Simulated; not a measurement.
Crystal: BaO.

```
CELL_PARAMETERS angstrom
0.00000 2.75000 2.75000
2.75000 0.00000 2.75000
2.75000 2.75000 0.00000
ATOMIC_POSITIONS crystal
Ba 0.00000 0.00000 0.00000
O 0.50000 0.50000 0.50000
```

Program: an electronic-structure code. Alike in all runs: potentials or basis built-in PAW; cell as given; k mesh 4 × 4 × 4; smearing fermi-dirac 0.05 eV; the mesh is coarse, so values aren't converged.

Question: Order these runs on this cell by their band gap on the k mesh, lowest first.
A. level r2SCAN50; spin off; cutoff (eV) 500; points for each segment of the path 4
B. level HF; spin off; cutoff (eV) 420; points for each segment of the path 4
C. level r2SCANh; spin off; cutoff (eV) 500; points for each segment of the path 4
D. level B3LYP; spin off; cutoff (eV) 420; points for each segment of the path 4
E. level HSE06; spin SOC, no magnetisation; cutoff (eV) 420

Answer: C (3.04 eV), E (3.20 eV), D (3.70 eV), A (6.15 eV), B (10.60 eV).

Caveats: all runs use coarse meshes; spin-orbit coupling is left out, which moves the levels of the heavy elements (some runs).

A k mesh can miss the band edges.

Timing: 5 timed runs behind this (inputs of 2 atoms) took 47 to 90 s of wall time each (median 78 s), on 2 threads of Arm Neoverse V1 or Arm Neoverse V2. For example: HSE06 single point with spin-orbit coupling, 47 s; r2SCAN50 band structure, 90 s. Each time covers all that its run computed. The hosts were shared, and the program was a development build.
